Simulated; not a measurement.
# HgBr (I4/mmm): bands, slopes and optics on a fine k mesh

Computed with PBEsol, all-electron LAPW, scalar-relativistic; not a measurement.

Cell and atoms were relaxed beforehand by PAW with this functional.

Command:

```sh
dft run input.yaml --threads 2 --pin off --max-ram 6144MiB --backend cpu --events-out ev --progress --plain --runs-dir out
```

input.yaml:

```yaml
crystal:
  lattice:
    - [-2.30628568083, 2.30628568083, 5.58617410284]
    - [2.30628568083, -2.30628568083, 5.58617410284]
    - [2.30628568083, 2.30628568083, -5.58617410284]
  atoms:
    - { symbol: Hg, position: [0.115456393195, 0.115456393195, 0.0] }
    - { symbol: Hg, position: [0.884543606805, 0.884543606805, 0.0] }
    - { symbol: Br, position: [0.344957720883, 0.344957720883, 0.0] }
    - { symbol: Br, position: [0.655042279117, 0.655042279117, 0.0] }
kpoints:
  mp_grid: { grid: [8, 8, 8] }
scf:
  occupations: { method: fixed }
hamiltonian:
  xc: pbesol
  pseudopotentials: { kind: all_electron, lapw: { basis_error: 0.001 } }
output:
  forces: true
  stress: true
  eigenvalues: true
  eigenstates:
    nscf_kmesh: { grid: [10, 10, 10] }
    de_dk: true
    e_range: [-9, 11.83417932894]
  optics:
    e_range: [0, 25]
    de: 0.2
    sigma: 0.25
    bands: { spectra_wanted_up_to: 25 }
    nscf_kmesh: { grid: [10, 10, 10] }
checkpoint:
  write: ck
  write_wavefunctions: false
```

Output (shortened where marked):

```
Warning: RAYON_NUM_THREADS=2 ignored (pool sized by the plan → 2); use --threads N
LAPW: plane waves up to 9.193 Å⁻¹, error target 1.0e-3 eV per atom; small_component_spin mean_spin; Br in spheres of 1.274 Å, 25 of its electrons in bands, Dirac shells []; Hg in spheres of 1.290 Å, 44 of its electrons in bands, ...
Engine: dft, x86_64-unknown-linux-gnu
Pseudopotentials: kind: all_electron
Pseudopotential: Hg, LAPW, valence charge 44, lapw/all_electron/scalar/gaussian/Hg, Koelling and Harmon's equation, gaussian nucleus
Pseudopotential: Br, LAPW, valence charge 25, lapw/all_electron/scalar/gaussian/Br, Koelling and Harmon's equation, gaussian nucleus
Functional definition: PBEsol
  exchange = pbesol_x
  correlation = pbesol_c
davidson cushion auto → on  (no smearing: the cushion is to keep the highest requested band from converging to the state above it; pin scf.eigensolver.cushion to override)
Crystal: 4 atoms, lattice volume = 118.850 Å³
Basis set: ecut = 322.0043018733204 eV, 1573 PW (Γ), FFT grids on a1+a3, a2+a3, a3, exchange–correlation at level 2
Bands: 83, of which v1, the nominal top of the filled ones, is band 69 counted from 1 (68 counted from 0)
[... 29 lines left out ...]
NSCF: frozen V_eff on 1 k-points
NSCF: frozen V_eff on 1 k-points
NSCF: frozen V_eff on 1 k-points
NSCF: frozen V_eff on 102 k-points
SCF converged after 14 iterations
Free energy (F): -1209127.390059 eV
Harris-Foulkes:  -1209127.390059 eV  (|F-HF|=1.16e-9)
Internal energy: -1209127.390059 eV  (E = F + TS)
E sigma→0 (E₀):  -1209127.390059 eV
Fermi energy:    8.400841 eV
--- Per-component energies (eV) ---
  E_band       = -13780.382188
  E_kinetic    = 1366317.597680
  E_xc         = -24904.165328
  E_electrostatic = -2550540.822410  (all electrons and nuclei)
  E_smearing   = -0.000000  (= −TS)
  E_closure    = 0.000000  (closes the sum)
  Σ components = -1209127.390059   (vs F -1209127.390059, Δ=0.00e0)
  Basis errors (estimates in eV, not in F): energy 3.1e-4 per atom: plane waves 2.8e-4 (1.6e-4 summed), levels above the bands 0.0e0, relativity 2.1e-8, radial functions 3.1e-5, core shells 2.5e-7; eigenvalues (radial functions ...
--- Forces (eV/Å), atoms counted from 1 ---
  atom   1  Hg     0.00000000    -0.00000000     0.00011405
  atom   2  Hg     0.00000000    -0.00000000    -0.00011405
  atom   3  Br     0.00000000     0.00000000     0.00027263
  atom   4  Br     0.00000000    -0.00000000    -0.00027263
  max |Σ_I F_I| component: 1.13e-17 eV/Å
--- Stress (GPa, compression-positive) ---
       -0.005522       0.000000      -0.000000
        0.000000      -0.005522      -0.000000
       -0.000000      -0.000000       0.009485
  P = ⅓ Tr σ = -0.0005 GPa (-0.005 kbar)
--- Fermi surface from the table of eigenstates not read: on its mesh, or on one of the eight of every second point, the electrons fill whole bands (an insulator's do; a metal wants a denser output.eigenstates.nscf_kmesh) ---
```

The calculation finished and met its thresholds.

Optical peaks:

Independent-particle optical response of a crystal from Kohn-Sham bands on the fine mesh, no local fields or excitons; Cartesian axes as in the input; highest local maxima between 0.6 eV and the top less 1.5 eV.

| Quantity | Value |
| --- | --- |
| Fine mesh | 10, 10, 10 |
| Window top | 25 eV |
| Line width | 0.25 eV |
| Further gaussian width | 0.3 eV |
| Highest loss peak energy x | 18.96 eV |
| Highest loss peak height x | 1.047 |
| Highest eps2 peak energy x | 4.784 eV |
| Highest eps2 peak height x | 7.122 |
| Highest loss peak energy z | 18.04 eV |
| Highest loss peak height z | 1.095 |
| Highest eps2 peak energy z | 3.386 eV |
| Highest eps2 peak height z | 23.17 |
| Dielectric electronic (x, y, z) | 5.638, 5.638, 10.3 |
| Refractive index at 1 eV, x-polarised | 2.419 |

### Optical constants

Normal incidence from vacuum, light polarised along x.

| Item | Value |
| --- | --- |
| Fine mesh | 10, 10, 10 |
| Line width | 0.25 eV |
| Further gaussian width | 0.3 eV |

```
photon energy (eV)  refractive index  extinction  reflectivity  loss function  absorption (×10⁵ cm⁻¹)
               1.2             2.439           0        0.1751              0                       0
               2.4             2.754       0.063        0.2185          0.006                   0.153
               3.6             2.987       0.822         0.279         0.0533                   2.998
               4.8             2.445       1.456        0.3009         0.1086                   7.085
                 6             1.751       1.244        0.2317         0.2047                   7.567
               7.2             1.583       1.115        0.2001          0.251                    8.14
               8.4             1.479       1.278        0.2395         0.2589                   10.88
               9.6             1.206       0.998        0.1772         0.4008                   9.713
              10.8             1.213       1.018        0.1824         0.3928                   11.15
                12             1.096       0.918        0.1627         0.4817                   11.16
              13.2             0.931         0.9        0.1796         0.5959                   12.04
              14.4               0.8       0.663        0.1301         0.9099                   9.669
              15.6             0.943       0.593        0.0861         0.7267                    9.38
              16.8             0.903       0.617        0.0975         0.7781                   10.51
                18             0.804       0.553        0.0967         0.9809                   10.09
              19.2             0.791       0.442        0.0701          1.036                   8.596
              20.4             0.831       0.359        0.0453           0.89                   7.427
              21.6             0.879       0.338        0.0353         0.7546                   7.402
              22.8             0.909       0.347        0.0341         0.7033                   8.011
                24             0.891       0.329        0.0327         0.7213                   8.015
```

Dielectric function:

- Fine mesh: 10, 10, 10
- Line width: 0.25 eV
- Further gaussian width: 0.3 eV

```csv
photon energy (eV),dielectric real xx,dielectric imag xx,dielectric real zz,dielectric imag zz
0.4,5.684,0,10.48,0
0.8,5.777,0,10.86,0
1.2,5.948,0,11.61,0
1.6,6.234,0.002,13.05,0.032
2,6.733,0.038,16.06,0.698
2.4,7.579,0.346,20.62,5.174
2.8,8.515,1.377,20.41,15.13
3.2,8.858,3.093,11.88,22.38
3.6,8.248,4.908,1.33,22.12
4,6.912,6.161,-5.324,15.73
4.4,5.477,6.801,-5.825,9.473
4.8,3.858,7.122,-4.497,6.119
5.2,2.097,6.541,-3.005,4.29
5.6,1.316,5.171,-1.785,3.543
6,1.518,4.358,-0.98,3.174
6.4,1.57,4.246,-0.353,3.138
6.8,1.23,4.025,-0.164,3.322
7.2,1.262,3.532,-0.362,3.321
7.6,1.506,3.639,-0.582,2.951
8,1.155,3.926,-0.479,2.444
8.4,0.554,3.781,-0.171,2.158
8.8,0.137,3.252,0.12,2.072
9.2,0.183,2.642,0.323,2.14
9.6,0.458,2.408,0.366,2.303
10,0.581,2.38,0.159,2.4
10.4,0.613,2.423,-0.065,2.224
10.8,0.434,2.47,-0.091,1.963
11.2,0.231,2.233,0.013,1.833
11.6,0.314,2.013,0.013,1.837
12,0.359,2.012,-0.106,1.754
12.4,0.243,2.002,-0.186,1.564
12.8,0.102,1.854,-0.17,1.321
13.2,0.056,1.676,-0.016,1.15
13.6,0,1.499,0.095,1.124
14,0.029,1.239,0.129,1.075
14.4,0.202,1.061,0.179,1.008
14.8,0.374,1.018,0.244,0.957
15.2,0.493,1.046,0.308,0.94
15.6,0.537,1.119,0.324,0.95
16,0.495,1.152,0.312,0.902
16.4,0.461,1.129,0.355,0.854
16.8,0.435,1.115,0.377,0.849
17.2,0.372,1.08,0.37,0.825
17.6,0.328,0.985,0.363,0.78
18,0.34,0.889,0.377,0.714
18.4,0.368,0.823,0.418,0.672
18.8,0.389,0.76,0.437,0.639
19.2,0.431,0.699,0.469,0.586
19.6,0.475,0.664,0.526,0.543
20,0.51,0.628,0.603,0.525
20.4,0.561,0.597,0.676,0.56
20.8,0.611,0.594,0.69,0.624
21.2,0.636,0.599,0.655,0.645
21.6,0.659,0.595,0.642,0.627
22,0.683,0.597,0.646,0.617
22.4,0.704,0.606,0.644,0.614
22.8,0.706,0.63,0.637,0.596
23.2,0.682,0.629,0.656,0.576
23.6,0.678,0.606,0.669,0.59
24,0.685,0.587,0.648,0.594
24.4,0.706,0.578,0.641,0.571
24.8,0.717,0.592,0.64,0.569
```

Caveats: no spin-orbit coupling on heavy atoms; semilocal gaps are low, and what follows the gap (onsets, screening, light masses) shifts with it; filled d bands lie too high at this level, so their transitions start too early; no dispersion correction, so the spacing and stiffness between layers or molecules are poor; spectra summed at the mesh points alone.

Time and hardware: 4.5 min on 2 threads of Intel(R) Xeon(R) 6975P-C (Granite Rapids), with other jobs on the host, peak memory 1.7 GiB.
